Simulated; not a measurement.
# AlH3: one candidate structure

Where does AlH3 go from the start given, TiAl3 (D0_22) type (I4/mmm, No. 139)?

Program: an electronic-structure code. Level of theory: DFT PBE, scalar-relativistic, plane waves, PAW. These are calculated values, not measurements.

### 1 The system as given

Symmetry: I4/mmm, No. 139, tetragonal system. Conventional cell: a = 3.438 Å, b = 3.438 Å, c = 7.679 Å, α = 90.00°, β = 90.00°, γ = 90.00°. Al (site symmetry 4/mmm) is surrounded by 12 H at 2.43 to 2.58 Å. H (site symmetry 4/mmm) has 4 Al at 2.43 Å as nearest neighbours. H (site symmetry -4m2) has 8 H at 2.43 to 2.58 Å and 4 Al at 2.58 Å as nearest neighbours.

Structure file:

```
CELL_PARAMETERS angstrom
-1.71894 1.71894 3.83970
1.71894 -1.71894 3.83970
1.71894 1.71894 -3.83970
ATOMIC_POSITIONS crystal
Al 0.00000 0.00000 0.00000
H 0.50000 0.50000 0.00000
H 0.25000 0.75000 0.50000
H 0.75000 0.25000 0.50000
```

This is candidate A: TiAl3 (D0_22) type (I4/mmm, No. 139).

### 2 Quick check of gap, pressure and forces (candidate A)

The input, input.yaml:

```yaml
crystal:
  lattice:
    - [-1.7189371682, 1.7189371682, 3.8397038044]
    - [1.7189371682, -1.7189371682, 3.8397038044]
    - [1.7189371682, 1.7189371682, -3.8397038044]
  atoms:
    - { symbol: Al, position: [0.0, 0.0, 0.0] }
    - { symbol: H, position: [0.5, 0.5, 0.0] }
    - { symbol: H, position: [0.25, 0.75, 0.5] }
    - { symbol: H, position: [0.75, 0.25, 0.5] }
basis:
  ecutwfc: 420
kpoints:
  mp_grid: { grid: [8, 8, 8] }
hamiltonian:
  xc: pbe
scf:
  occupations: { method: gaussian, width: 0.1 }
  lower_state_search: "off"
output:
  forces: true
  stress: true
  eigenvalues: true
```

The run is started by

```sh
$ dft run input.yaml --threads 1 --pin off --max-ram 2560MiB --backend cpu --events-out ev --progress --plain --runs-dir out
```

The program printed, cut to the lines that bear on the results:

```text
[...]
SCF converged after 6 iterations
Free energy (F): -581.107318 eV
[...]
E sigma→0 (E₀):  -581.105405 eV
Entropy (-TS):   -0.003826 eV (-0.957 meV/atom)
Fermi energy:    1.099103 eV
[...]
--- Forces (eV/Å), atoms counted from 1 ---
  atom   1  Al     0.00000000     0.00000000     0.00000000
  atom   2  H      0.00000000     0.00000000     0.00000000
  atom   3  H      0.00000000     0.00000000     0.00000000
  atom   4  H      0.00000000     0.00000000     0.00000000
[...]
--- Stress (GPa, compression-positive) ---
      -20.143316       0.000000       0.000000
        0.000000     -20.143316       0.000000
        0.000000      -0.000000     -16.978170
  P = ⅓ Tr σ = -19.0883 GPa (-190.883 kbar)
--- Band table (eV; the first three rows and the last of 59) ---
  k-point 0: bands = ["-7.0378", "0.7351", "2.8245", "3.8052", "5.4922", "7.0017", "7.0017"]
[...]
```

Wall time 0.71 s (1 thread of Intel Xeon 6975P-C (Granite Rapids), shared host); peak memory 0.35 GiB.

The probe gives pressure -19.1 GPa, largest force 0.00 eV/Å, gap on this mesh none (metal). Stress or forces are large, so a loose relaxation on a coarse mesh comes first.

### 3 Rough relaxation on the coarse mesh (candidate A)

input.yaml: that of step 2 with these lines changed.

```diff
@@ -23 +23,6 @@
   eigenvalues: true
+relax:
+  adjacent_minimum: "off"
+  f_tol: 0.04
+  max_steps: 70
+  cell: { stress_tol: 0.4 }
```

The run is started by

```sh
$ dft run input.yaml --threads 1 --pin off --max-ram 2560MiB --backend cpu --events-out ev --progress --plain --runs-dir out
```

The program printed:

```text
Warning: RAYON_NUM_THREADS=1 ignored (pool sized by the plan → 1); use --threads N
Engine: dft, x86_64-unknown-linux-gnu
Pseudopotentials: kind: paw
Pseudopotential: Al, paw, valence charge 3, recommended cutoff 420 eV (normal), Al.paw
Pseudopotential: H, paw, valence charge 1, recommended cutoff 420 eV (normal), H.paw
Functional definition: PBE
  parameter kappa = 0.804
  parameter beta = 0.06672455060314922
  exchange = pbe_x(kappa = kappa, mu = beta*pi^2/3)
  correlation = pbe_c(beta = beta)
Crystal: 4 atoms, lattice volume = 45.381 Å³
Basis set: ecut = 420 eV, 877 PW (Γ), exchange–correlation on 64×64×64 points (8 copies of the dense FFT grid, shifted against one another)
Bands: 7, of which v1, the nominal top of the filled ones, is band 3 counted from 1 (2 counted from 0)
Symmetry: 16 space group operations
Space group: I4/mmm (ITA 139), of the structure as read, at distance tolerance 3.6e-5 Å
k-points: 59 of 512
Non-local potential: Al, projectors of the file, l = 0: 2, l = 1: 2, l = 2: 1
Non-local potential: H, projectors of the file, l = 0: 2, l = 1: 1
PAW form: soft (Blöchl's): semilocal exchange-correlation on the pseudo side does not see the compensation charge
PAW one-centre angular grid: Al, 110 points (default); XC on 64 Gauss nodes
PAW one-centre angular grid: H, 110 points (default); XC on 64 Gauss nodes
Initial density: superposition of atomic densities (neutral atoms: chi_scale 0, normalization atom), corrected by the library's trained network
Initial wavefunctions: pseudopotential atomic-orbital guess
Functional: x = pbe(κ = 0.804, μ = 0.2195149727645171), c = pbe(β = 0.06672455060314922)
SCF iter   1: F=—  HF=-581.111880 eV  |F-HF|=—  |Δ(HF+E_count)|=         —  Δρ=5.59e-3  dr2=1.92e-2  ethr=1.77e-3  ⟨swp⟩=5.4  Hψ=3297  notcnv=0
preconditioner: auto → none  [insulator: Δε(μ)=0.100 eV  Ē_g=7.380 eV  σ=0.100 eV  W_gap=0.51  n_scr=2 (ndim 8)  ℏωp=13.5 eV  f_vac=0.000  D(μ)=0.67/eV (n_scr^D=2)  ε∞_Penn≈4.3]
SCF iter   2: F=—  HF=-581.107596 eV  |F-HF|=—  |Δ(HF+E_count)|=   4.28e-3  Δρ=2.26e-3  dr2=2.39e-3  ethr=3.21e-4  ⟨swp⟩=1.0  Hψ=885  notcnv=0
SCF iter   3: F=—  HF=-581.107288 eV  |F-HF|=—  |Δ(HF+E_count)|=   3.08e-4  Δρ=4.14e-4  dr2=4.54e-5  ethr=3.98e-5  ⟨swp⟩=1.4  Hψ=443  notcnv=0
SCF iter   4: F=—  HF=-581.107317 eV  |F-HF|=—  |Δ(HF+E_count)|=   2.91e-5  Δρ=4.57e-5  dr2=4.29e-7  ethr=7.56e-7  ⟨swp⟩=2.0  Hψ=573  notcnv=0
iter 5 did not close the SCF: its close was put off for the readings that it lacked (scf_convergence_deferred on its scf_iter line)
SCF iter   5: F=-581.107318 eV  HF=-581.107318 eV  |F-HF|=2.56e-8  |Δ(HF+E_count)|=   5.72e-7  Δρ=8.87e-6  dr2=1.67e-8  ethr=7.14e-9  ⟨swp⟩=2.3  Hψ=587  notcnv=0
SCF iter   6: F=-581.107318 eV  HF=-581.107318 eV  |F-HF|=1.61e-11  |Δ(HF+E_count)|=   2.97e-8  Δρ=3.52e-7  dr2=8.09e-11  ethr=2.78e-10  ⟨swp⟩=2.0  Hψ=1311  notcnv=0
SCF 1 converged in 6 iterations: F = -581.107318 eV  dr2 = 8.09e-11
relax step   1: F+E_penalty+E_count = -581.10731773 eV  Δ(F+E_penalty+E_count) = +0.000e0 eV  max|allowed force component| = 5.421e-20 eV/Å  Δτ_max = 0.0000 Å  P = -19.088 GPa  Ω = 45.381 Å³  (6 SCF iters, dr2 threshold 1.00e-7 eV, accepted)
Crystal: 4 atoms, lattice volume = 39.402 Å³
Basis set: ecut = 420 eV, 785 PW (Γ), exchange–correlation on 64×64×64 points (8 copies of the dense FFT grid, shifted against one another)
Initial density: handed on by an earlier stage of this run
Initial wavefunctions: those handed on with the density
iter 1 solved again at ethr=5.82e-4 eV; its pass at ethr=3.10e-3 eV (dr2=3.49e-2 eV) is discarded
SCF iter   1: F=—  HF=-581.850306 eV  |F-HF|=—  |Δ(HF+E_count)|=         —  Δρ=8.22e-3  dr2=3.17e-2  ethr=5.82e-4  ⟨swp⟩=1.0  Hψ=4048  notcnv=0
preconditioner: auto → none  [metal: Δε(μ)=0.033 eV  Ē_g=8.247 eV  σ=0.100 eV  W_gap=0.18  n_scr=2 (ndim 8)  ℏωp=14.5 eV  f_vac=0.000  D(μ)=1.35/eV (n_scr^D=10)]
SCF iter   2: F=—  HF=-581.843727 eV  |F-HF|=—  |Δ(HF+E_count)|=   6.58e-3  Δρ=4.11e-3  dr2=7.56e-3  ethr=5.29e-4  ⟨swp⟩=1.0  Hψ=413  notcnv=0
SCF iter   3: F=—  HF=-581.841802 eV  |F-HF|=—  |Δ(HF+E_count)|=   1.93e-3  Δρ=2.92e-4  dr2=1.60e-5  ethr=1.26e-4  ⟨swp⟩=1.4  Hψ=472  notcnv=0
SCF iter   4: F=—  HF=-581.841833 eV  |F-HF|=—  |Δ(HF+E_count)|=   3.18e-5  Δρ=2.51e-5  dr2=2.61e-7  ethr=2.67e-7  ⟨swp⟩=2.1  Hψ=579  notcnv=0
iter 5 did not close the SCF: its close was put off for the readings that it lacked (scf_convergence_deferred on its scf_iter line)
SCF iter   5: F=-581.841834 eV  HF=-581.841834 eV  |F-HF|=1.68e-9  |Δ(HF+E_count)|=   1.29e-7  Δρ=3.20e-6  dr2=4.54e-9  ethr=4.34e-9  ⟨swp⟩=2.4  Hψ=587  notcnv=0
SCF iter   6: F=-581.841834 eV  HF=-581.841834 eV  |F-HF|=4.12e-11  |Δ(HF+E_count)|=  1.38e-10  Δρ=4.24e-7  dr2=1.32e-10  ethr=7.56e-11  ⟨swp⟩=1.1  Hψ=1180  notcnv=0
SCF 2 converged in 6 iterations: F = -581.841834 eV  dr2 = 1.32e-10
relax step   2: F+E_penalty+E_count = -581.84183354 eV  Δ(F+E_penalty+E_count) = -7.345e-1 eV  max|allowed force component| = 8.674e-19 eV/Å  Δτ_max = 0.0000 Å  P = -19.672 GPa  Ω = 39.402 Å³  energy of the carried Pulay correction = +4.720e-3 eV  (6 SCF iters, dr2 threshold 4.00e-7 eV, accepted)
Crystal: 4 atoms, lattice volume = 33.746 Å³
Basis set: ecut = 420 eV, 671 PW (Γ), exchange–correlation on 64×64×64 points (8 copies of the dense FFT grid, shifted against one another)
iter 1 solved again at ethr=7.71e-4 eV; its pass at ethr=3.10e-3 eV (dr2=4.63e-2 eV) is discarded
SCF iter   1: F=—  HF=-582.550145 eV  |F-HF|=—  |Δ(HF+E_count)|=         —  Δρ=1.10e-2  dr2=4.26e-2  ethr=7.71e-4  ⟨swp⟩=1.0  Hψ=3979  notcnv=0
preconditioner: auto → none  [metal: Δε(μ)=0.087 eV  Ē_g=9.272 eV  σ=0.100 eV  W_gap=0.46  n_scr=2 (ndim 8)  ℏωp=15.7 eV  f_vac=0.000  D(μ)=0.54/eV (n_scr^D=0)]
SCF iter   2: F=—  HF=-582.537394 eV  |F-HF|=—  |Δ(HF+E_count)|=   1.28e-2  Δρ=2.33e-3  dr2=1.88e-3  ethr=7.09e-4  ⟨swp⟩=2.2  Hψ=587  notcnv=0
SCF iter   3: F=—  HF=-582.536904 eV  |F-HF|=—  |Δ(HF+E_count)|=   4.91e-4  Δρ=7.38e-4  dr2=1.68e-4  ethr=3.13e-5  ⟨swp⟩=1.7  Hψ=506  notcnv=0
SCF iter   4: F=—  HF=-582.536873 eV  |F-HF|=—  |Δ(HF+E_count)|=   3.11e-5  Δρ=1.54e-4  dr2=1.00e-5  ethr=2.79e-6  ⟨swp⟩=1.9  Hψ=531  notcnv=0
SCF iter   5: F=-582.536872 eV  HF=-582.536872 eV  |F-HF|=1.36e-7  |Δ(HF+E_count)|=   4.88e-7  Δρ=2.53e-5  dr2=1.29e-7  ethr=6.67e-9  ⟨swp⟩=3.4  Hψ=1945  notcnv=0
SCF 3 converged in 5 iterations: F = -582.536872 eV  dr2 = 1.29e-7
relax step   3: F+E_penalty+E_count = -582.53687217 eV  Δ(F+E_penalty+E_count) = -6.950e-1 eV  max|allowed force component| = 1.084e-19 eV/Å  Δτ_max = 0.0000 Å  P = -18.800 GPa  Ω = 33.746 Å³  energy of the carried Pulay correction = +9.833e-3 eV  (5 SCF iters, dr2 threshold 4.00e-7 eV, accepted)
Crystal: 4 atoms, lattice volume = 29.133 Å³
Basis set: ecut = 420 eV, 559 PW (Γ), exchange–correlation on 64×64×64 points (8 copies of the dense FFT grid, shifted against one another)
iter 1 solved again at ethr=5.65e-4 eV; its pass at ethr=3.10e-3 eV (dr2=3.39e-2 eV) is discarded
SCF iter   1: F=—  HF=-583.041858 eV  |F-HF|=—  |Δ(HF+E_count)|=         —  Δρ=1.12e-2  dr2=3.17e-2  ethr=5.65e-4  ⟨swp⟩=1.0  Hψ=3946  notcnv=0
preconditioner: auto → none  [metal: Δε(μ)=0.111 eV  Ē_g=10.329 eV  σ=0.100 eV  W_gap=0.46  n_scr=2 (ndim 8)  ℏωp=16.9 eV  f_vac=0.000  D(μ)=0.66/eV (n_scr^D=2)]
SCF iter   2: F=—  HF=-583.032552 eV  |F-HF|=—  |Δ(HF+E_count)|=   9.31e-3  Δρ=3.10e-3  dr2=2.31e-3  ethr=5.28e-4  ⟨swp⟩=1.1  Hψ=423  notcnv=0
SCF iter   3: F=—  HF=-583.031881 eV  |F-HF|=—  |Δ(HF+E_count)|=   6.71e-4  Δρ=6.52e-4  dr2=9.95e-5  ethr=3.84e-5  ⟨swp⟩=1.4  Hψ=449  notcnv=0
SCF iter   4: F=—  HF=-583.031863 eV  |F-HF|=—  |Δ(HF+E_count)|=   1.82e-5  Δρ=1.27e-4  dr2=5.64e-6  ethr=1.66e-6  ⟨swp⟩=2.0  Hψ=572  notcnv=0
SCF iter   5: F=-583.031862 eV  HF=-583.031862 eV  |F-HF|=9.72e-8  |Δ(HF+E_count)|=   1.13e-6  Δρ=2.45e-5  dr2=9.19e-8  ethr=6.67e-9  ⟨swp⟩=5.5  Hψ=2137  notcnv=0
SCF 4 converged in 5 iterations: F = -583.031862 eV  dr2 = 9.19e-8
relax step   4: F+E_penalty+E_count = -583.03186200 eV  Δ(F+E_penalty+E_count) = -4.950e-1 eV  max|allowed force component| = 8.132e-20 eV/Å  Δτ_max = 0.0000 Å  P = -14.402 GPa  Ω = 29.133 Å³  energy of the carried Pulay correction = +1.456e-2 eV  (5 SCF iters, dr2 threshold 4.00e-7 eV, accepted)
Crystal: 4 atoms, lattice volume = 24.934 Å³
Basis set: ecut = 420 eV, 487 PW (Γ), exchange–correlation on 64×64×64 points (8 copies of the dense FFT grid, shifted against one another)
iter 1 solved again at ethr=7.12e-4 eV; its pass at ethr=3.10e-3 eV (dr2=4.27e-2 eV) is discarded
SCF iter   1: F=—  HF=-583.319873 eV  |F-HF|=—  |Δ(HF+E_count)|=         —  Δρ=1.45e-2  dr2=4.05e-2  ethr=7.12e-4  ⟨swp⟩=1.0  Hψ=3942  notcnv=0
preconditioner: auto → none  [metal: Δε(μ)=0.035 eV  Ē_g=11.559 eV  σ=0.100 eV  W_gap=0.19  n_scr=2 (ndim 8)  ℏωp=18.2 eV  f_vac=0.000  D(μ)=0.68/eV (n_scr^D=2)]
SCF iter   2: F=—  HF=-583.307951 eV  |F-HF|=—  |Δ(HF+E_count)|=   1.19e-2  Δρ=4.68e-3  dr2=4.09e-3  ethr=6.74e-4  ⟨swp⟩=1.3  Hψ=430  notcnv=0
SCF iter   3: F=—  HF=-583.306621 eV  |F-HF|=—  |Δ(HF+E_count)|=   1.33e-3  Δρ=7.15e-4  dr2=9.59e-5  ethr=6.82e-5  ⟨swp⟩=1.2  Hψ=435  notcnv=0
SCF iter   4: F=—  HF=-583.306599 eV  |F-HF|=—  |Δ(HF+E_count)|=   2.20e-5  Δρ=1.37e-4  dr2=4.99e-6  ethr=1.60e-6  ⟨swp⟩=2.1  Hψ=580  notcnv=0
SCF iter   5: F=-583.306598 eV  HF=-583.306598 eV  |F-HF|=8.13e-8  |Δ(HF+E_count)|=   1.21e-6  Δρ=2.60e-5  dr2=7.69e-8  ethr=6.67e-9  ⟨swp⟩=5.6  Hψ=2172  notcnv=0
SCF 5 converged in 5 iterations: F = -583.306598 eV  dr2 = 7.69e-8
relax step   5: F+E_penalty+E_count = -583.30659815 eV  Δ(F+E_penalty+E_count) = -2.747e-1 eV  max|allowed force component| = 2.372e-19 eV/Å  Δτ_max = 0.0000 Å  P = -4.527 GPa  Ω = 24.934 Å³  energy of the carried Pulay correction = +1.940e-2 eV  (5 SCF iters, dr2 threshold 4.00e-7 eV, accepted)
Crystal: 4 atoms, lattice volume = 23.648 Å³
Basis set: ecut = 420 eV, 455 PW (Γ), exchange–correlation on 64×64×64 points (8 copies of the dense FFT grid, shifted against one another)
iter 1 solved again at ethr=1.49e-4 eV; its pass at ethr=3.10e-3 eV (dr2=8.92e-3 eV) is discarded
SCF iter   1: F=—  HF=-583.330106 eV  |F-HF|=—  |Δ(HF+E_count)|=         —  Δρ=7.02e-3  dr2=8.86e-3  ethr=1.49e-4  ⟨swp⟩=1.0  Hψ=3876  notcnv=0
preconditioner: auto → none  [insulator: Δε(μ)=0.125 eV  Ē_g=11.963 eV  σ=0.100 eV  W_gap=0.60  n_scr=2 (ndim 8)  ℏωp=18.7 eV  f_vac=0.000  D(μ)=0.50/eV (n_scr^D=0)  ε∞_Penn≈3.4]
SCF iter   2: F=—  HF=-583.327619 eV  |F-HF|=—  |Δ(HF+E_count)|=   2.49e-3  Δρ=2.25e-3  dr2=8.74e-4  ethr=1.48e-4  ⟨swp⟩=1.0  Hψ=414  notcnv=0
SCF iter   3: F=—  HF=-583.327399 eV  |F-HF|=—  |Δ(HF+E_count)|=   2.20e-4  Δρ=3.25e-4  dr2=1.78e-5  ethr=1.46e-5  ⟨swp⟩=1.3  Hψ=445  notcnv=0
SCF iter   4: F=—  HF=-583.327398 eV  |F-HF|=—  |Δ(HF+E_count)|=   1.87e-6  Δρ=4.59e-5  dr2=4.44e-7  ethr=2.97e-7  ⟨swp⟩=2.0  Hψ=568  notcnv=0
SCF iter   5: F=-583.327398 eV  HF=-583.327398 eV  |F-HF|=1.33e-8  |Δ(HF+E_count)|=   8.51e-9  Δρ=1.03e-5  dr2=1.04e-8  ethr=6.67e-9  ⟨swp⟩=5.0  Hψ=2045  notcnv=0
SCF 6 converged in 5 iterations: F = -583.327398 eV  dr2 = 1.04e-8
relax step   6: F+E_penalty+E_count = -583.32739753 eV  Δ(F+E_penalty+E_count) = -2.080e-2 eV  max|allowed force component| = 4.743e-20 eV/Å  Δτ_max = 0.0000 Å  P = +0.209 GPa  Ω = 23.648 Å³  energy of the carried Pulay correction = +2.097e-2 eV  (5 SCF iters, dr2 threshold 4.00e-7 eV, accepted)
Crystal: 4 atoms, lattice volume = 23.718 Å³
iter 1 solved again at ethr=3.53e-6 eV; its pass at ethr=3.10e-3 eV (dr2=2.12e-4 eV) is discarded
SCF iter   1: F=—  HF=-583.328454 eV  |F-HF|=—  |Δ(HF+E_count)|=         —  Δρ=1.05e-3  dr2=2.13e-4  ethr=3.53e-6  ⟨swp⟩=1.1  Hψ=3511  notcnv=0
preconditioner: auto → none  [metal: Δε(μ)=0.039 eV  Ē_g=11.923 eV  σ=0.100 eV  W_gap=0.22  n_scr=2 (ndim 8)  ℏωp=18.7 eV  f_vac=0.000  D(μ)=0.63/eV (n_scr^D=2)]
SCF iter   2: F=—  HF=-583.328398 eV  |F-HF|=—  |Δ(HF+E_count)|=   5.59e-5  Δρ=2.93e-4  dr2=1.38e-5  ethr=3.53e-6  ⟨swp⟩=1.2  Hψ=443  notcnv=0
SCF iter   3: F=—  HF=-583.328398 eV  |F-HF|=—  |Δ(HF+E_count)|=   1.96e-7  Δρ=7.75e-5  dr2=8.22e-7  ethr=2.31e-7  ⟨swp⟩=1.7  Hψ=494  notcnv=0
SCF iter   4: F=-583.328398 eV  HF=-583.328398 eV  |F-HF|=1.01e-8  |Δ(HF+E_count)|=   2.49e-7  Δρ=1.20e-5  dr2=1.92e-8  ethr=6.67e-9  ⟨swp⟩=4.8  Hψ=1968  notcnv=0
SCF 7 converged in 4 iterations: F = -583.328398 eV  dr2 = 1.92e-8
relax step   7: F+E_penalty+E_count = -583.32839835 eV  Δ(F+E_penalty+E_count) = -1.001e-3 eV  max|allowed force component| = 4.743e-20 eV/Å  Δτ_max = 0.0000 Å  P = +0.040 GPa  Ω = 23.718 Å³  energy of the carried Pulay correction = +2.089e-2 eV  (4 SCF iters, dr2 threshold 4.00e-7 eV, accepted)
Basis set: ecut = 420 eV, 455 PW (Γ), exchange–correlation on 50×50×50 points (8 copies of the dense FFT grid, shifted against one another)
Initial wavefunctions: pseudopotential atomic-orbital guess (no wavefunctions were taken with the density)
iter 1 solved again at ethr=2.16e-7 eV; its pass at ethr=3.10e-3 eV (dr2=1.29e-5 eV) is discarded
SCF iter   1: F=—  HF=-583.322197 eV  |F-HF|=—  |Δ(HF+E_count)|=         —  Δρ=8.00e-4  dr2=1.40e-5  ethr=2.16e-7  ⟨swp⟩=2.3  Hψ=4136  notcnv=0
preconditioner: auto → none  [metal: Δε(μ)=0.041 eV  Ē_g=11.927 eV  σ=0.100 eV  W_gap=0.23  n_scr=2 (ndim 8)  ℏωp=18.7 eV  f_vac=0.000  D(μ)=0.62/eV (n_scr^D=2)]
SCF iter   2: F=—  HF=-583.322283 eV  |F-HF|=—  |Δ(HF+E_count)|=   8.53e-5  Δρ=4.01e-4  dr2=3.24e-6  ethr=2.16e-7  ⟨swp⟩=2.0  Hψ=582  notcnv=0
SCF iter   3: F=—  HF=-583.322310 eV  |F-HF|=—  |Δ(HF+E_count)|=   2.72e-5  Δρ=2.36e-5  dr2=2.94e-8  ethr=5.41e-8  ⟨swp⟩=2.0  Hψ=585  notcnv=0
SCF iter   4: F=—  HF=-583.322310 eV  |F-HF|=—  |Δ(HF+E_count)|=   1.26e-8  Δρ=3.37e-6  dr2=1.43e-9  ethr=4.27e-11  ⟨swp⟩=4.5  Hψ=1496  notcnv=0
SCF iter   5: F=-583.322310 eV  HF=-583.322310 eV  |F-HF|=8.96e-11  |Δ(HF+E_count)|=  8.12e-10  Δρ=7.85e-7  dr2=4.95e-11  ethr=2.38e-11  ⟨swp⟩=1.9  Hψ=1246  notcnv=0
SCF 8 converged in 5 iterations: F = -583.322310 eV  dr2 = 4.95e-11
relax step   8: F+E_penalty+E_count = -583.32230966 eV  Δ(F+E_penalty+E_count) = +6.089e-3 eV  max|allowed force component| = 4.066e-20 eV/Å  Δτ_max = 0.0000 Å  P = -0.136 GPa  Ω = 23.718 Å³  stress off target by 2.79e-1 GPa  SCF on the basis re-selected at this cell (its energy is not comparable with the rows above)  (5 SCF iters)
basis re-selected at this cell: Δ(F+E_penalty+E_count) = +6.089e-3 eV, ΔP = -0.176 GPa vs the last step (what re-selecting the basis moved, of the pressure what is left beyond the Pulay correction that the steps carried, after the strain that the cell walked since its last selection, with what the two solves' SCF thresholds leave and, on support functions, any second-order correction that the steps lacked; it is no measure of the basis error at this ecutwfc). The dense FFT grid was sized anew with the basis: this SCF ran on 25×25×25 points, the steps before it on 32×32×32, so part of this shift can come from that change (see relax.cell in the input reference). This SCF's stress stands 2.79e-1 GPa from its target on what of the cell is left free (relax.cell.stress_tol is 4.00e-1 GPa) and its largest allowed force component is 4.07e-20 eV/Å (relax.f_tol is 4.00e-2 eV/Å): within both
SCF converged after 5 iterations
Free energy (F): -583.322310 eV
Harris-Foulkes:  -583.322310 eV  (|F-HF|=8.96e-11)
Internal energy: -583.319211 eV  (E = F + TS)
E sigma→0 (E₀):  -583.320760 eV
Entropy (-TS):   -0.003099 eV (-0.775 meV/atom)
Fermi energy:    6.801969 eV
--- Per-component energies (eV) ---
  E_band       = 7.110283
  E_kinetic    = 66.158345
  E_local      = -10.383873  (includes V_loc(G=0)·N_el)
  E_nonlocal   = 13.125741
  E_hartree    = 4.389935
  E_xc         = -67.803929
  E_vxc        = -65.513295  (∫ρ·V_xc dr)
  E_paw        = -468.369102  (= ΣΔE_a)
  E_vpaw       = -5.053077  (= ΣTr[D̂ρ^β])
  E_aug_tail   = -0.003411  (compensation charges beyond the density's cutoff)
  E_ewald      = -120.432916
  E_smearing   = -0.003099  (= −TS)
  E_closure    = 0.000000  (closes the sum)
  Σ components = -583.322310   (vs F -583.322310, Δ=0.00e0)
--- Forces (eV/Å), atoms counted from 1 ---
  atom   1  Al     0.00000000     0.00000000     0.00000000
  atom   2  H     -0.00000000     0.00000000     0.00000000
  atom   3  H      0.00000000    -0.00000000     0.00000000
  atom   4  H     -0.00000000    -0.00000000     0.00000000
  max |Σ_I F_I| component: 8.13e-20 eV/Å
--- Stress (GPa, compression-positive) ---
       -0.063969       0.000000       0.000000
        0.000000      -0.063969      -0.000000
        0.000000       0.000000      -0.278880
  P = ⅓ Tr σ = -0.1356 GPa (-1.356 kbar)
--- Band table (eV; the first three rows and the last of 59) ---
  k-point 0: bands = ["-6.7621", "5.9318", "9.5870", "10.2284", "14.6853", "15.9345", "15.9345"]
  k-point 1: bands = ["-6.1881", "6.0995", "8.0524", "10.6758", "11.5294", "13.4205", "14.9679"]
  k-point 2: bands = ["-4.4898", "5.7806", "5.9959", "8.8918", "11.1831", "12.1809", "13.3186"]
  k-point 58: bands = ["-2.9910", "-2.8868", "7.6734", "12.7236", "13.2177", "13.2177", "21.2314"]
--- Relaxed structure (7 steps of the walk, 7 accepted, 1 SCFs on fresh bases) ---
  F+E_penalty+E_count = -583.32230966 eV   max|allowed force component| = 4.066e-20 eV/Å   (the final SCF, on the basis selected at the relaxed cell)
  cell:  # Å, volume = 23.7178 Å³
    - [-1.3949021937079422, 1.3949021937079422, 3.0473834791276007]
    - [1.3949021937079422, -1.3949021937079422, 3.0473834791276007]
    - [1.3949021937079422, 1.3949021937079422, -3.0473834791276007]
  atoms:
    - { symbol: Al, position: [2.5828837190668734e-36, 1.1023296372553695e-35, 8.071133914748082e-36] }
    - { symbol: H, position: [0.5, 0.5, 8.459121415954867e-36] }
    - { symbol: H, position: [0.25, 0.75, 0.5] }
    - { symbol: H, position: [0.75, 0.25, 0.5] }
```

Run time: 6 s. Hardware: 1 thread of Intel Xeon 6975P-C (Granite Rapids), shared host; peak memory 0.38 GiB.

The steps of the relaxation:

```csv
step,energy from step 1 (eV/cell),largest force component (eV/Å),pressure (GPa),volume (Å³)
1,0.0000,0.0000,-19.09,45.38
2,-0.7345,0.0000,-19.67,39.40
3,-1.4296,0.0000,-18.80,33.75
4,-1.9245,0.0000,-14.40,29.13
5,-2.1993,0.0000,-4.53,24.93
6,-2.2201,0.0000,0.21,23.65
7,-2.2211,0.0000,0.04,23.72
8,-2.2150,0.0000,-0.14,23.72
```

Step 1 is the start. Step 8 repeats the geometry before it on a plane-wave basis chosen anew for that cell, so its energy need not be comparable with the rows above.

Lengths and angles in the start's conventional setting:

|  | before | after | change |
| --- | --- | --- | --- |
| a (Å) | 3.438 | 2.790 | -18.9 % |
| b (Å) | 3.438 | 2.790 | -18.9 % |
| c (Å) | 7.679 | 6.095 | -20.6 % |
| volume (Å³/atom) | 11.35 | 5.93 | -47.7 % |
| shortest distance (Å) | 2.431 | 1.973 | -18.9 % |
| space group (0.01 Å) | I4/mmm | I4/mmm | same |

The run keeps the 16 symmetry operations of the start, so it could not have lowered the symmetry.

[end of part 1 of 2]
